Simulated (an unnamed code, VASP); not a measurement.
**Sr3SnO in VASP and in the unnamed code**

INCAR

```
AGGAC    = 1.0          
AGGAX    = 1.0          
ALDAC    = 0.0          
ALDAX    = 1.0          
ALGO     = Normal         # electronic algorithm
EDIFF    = 1E-6           # SCF threshold, eV
EDIFFG   = -0.01          # ionic threshold
ENCUT    = 600            # plane-wave cutoff, eV
GGA      = B5             # functional
IBRION   = 2              # ionic algorithm
ISIF     = 3              # what is computed and relaxed
ISMEAR   = -1             # smearing method
IVDW     = 12             # dispersion correction
LASPH    = T              # aspherical terms in the spheres
LCHARG   = F              # write CHGCAR
LREAL    = F              # projectors in reciprocal space
LWAVE    = F              # write WAVECAR
NELM     = 80             # most SCF steps
NSW      = 40             # ionic steps
PREC     = Accurate       # precision mode
SIGMA    = 0.05           # smearing width, eV
VDW_A1   = 0.4298       
VDW_A2   = 4.2359       
VDW_S6   = 1.0          
VDW_S8   = 2.6996
```

KPOINTS

```
k-points
0
Gamma
  5 5 5
```

Contents of POSCAR:

```
Sr3SnO
1.0
    5.1200000000      0.0000000000      0.0000000000
    0.0000000000      5.1200000000      0.0000000000
    0.0000000000      0.0000000000      5.1200000000
Sn Sr O
1 3 1
Direct
    0.0000000000      0.0000000000      0.0000000000
    0.5000000000      0.5000000000      0.0000000000
    0.5000000000      0.0000000000      0.5000000000
    0.0000000000      0.5000000000      0.5000000000
    0.5000000000      0.5000000000      0.5000000000
```

input.yaml

```yaml
crystal:
  lattice:
    - [5.12, 0.0, 0.0]
    - [0.0, 5.12, 0.0]
    - [0.0, 0.0, 5.12]
  atoms:
    - { symbol: Sn, position: [0.0, 0.0, 0.0] }
    - { symbol: Sr, position: [0.5, 0.5, 0.0] }
    - { symbol: Sr, position: [0.5, 0.0, 0.5] }
    - { symbol: Sr, position: [0.0, 0.5, 0.5] }
    - { symbol: O, position: [0.5, 0.5, 0.5] }
hamiltonian:
  xc: blyp
  pseudopotentials: { kind: paw }
  dispersion: d3bj
kpoints:
  mp_grid: { grid: [5, 5, 5] }
scf:
  occupations: { method: fermi_dirac, width: 0.05 }
output:
  forces: true
  stress: true
relax:
  f_tol: 0.01
  max_steps: 40
  cell: { stress_tol: 0.05 }
```

Alike in both runs: task relaxation of cell and atoms; functional BLYP; dispersion D3(BJ); k mesh 5 × 5 × 5; occupations fermi-dirac, width 0.05 eV; no spin polarisation.

|  | VASP | unnamed code |
| --- | --- | --- |
| version | VASP 6.6.1 | unnamed code |
| potentials or method | VASP PAW PBE potentials, release 64 (Sn_d, Sr_sv, O) | unnamed-code PAW |
| plane-wave cutoff (eV) | 600 | 420 |
| valence electrons in the cell | 50 | 50 |

|  | VASP | unnamed code | unnamed code less VASP |
| --- | --- | --- | --- |
| relaxed volume (Å³/atom) | 26.39 | 26.29 | -0.106 |
| relaxed cell length with the largest relative difference (Å) | 5.091 | 5.084 | -0.0068 |
| energy change over the relaxation (meV/atom) | -1 | -2 | -0.7 |

Caveats: the PAW data sets were made with another functional, which shifts forces and pressure a little (VASP); pairwise dispersion overbinds metals, which lowers pressure and volume (VASP); the plane-wave basis is chosen anew once the cell has moved, so the energies of steps on either side of that aren't comparable (unnamed code); the PAW data sets come from PBE, with cores solved anew for the run's functional, which leaves a small shift of forces and pressure (unnamed code).

Cost of the runs:

|  | VASP | unnamed code |
| --- | --- | --- |
| wall time | not given | 15 s |
| run on | 1 core | 2 threads |
| processor | Intel Xeon Platinum 8375C (Ice Lake) | Intel Xeon at 2.5 GHz (Skylake/Cascade Lake) |
| launch command | `mpirun -np 1 vasp_std > vasp.out` | `dft run input.yaml --threads 2 --pin off --max-ram 5632MiB --backend cpu --events-out ev --progress --plain --runs-dir out` |

Each time is that of a single run on a host shared with other jobs, which can slow it. The unnamed code's time covers its whole relaxation, of 4 steps. The unnamed code was a development build.
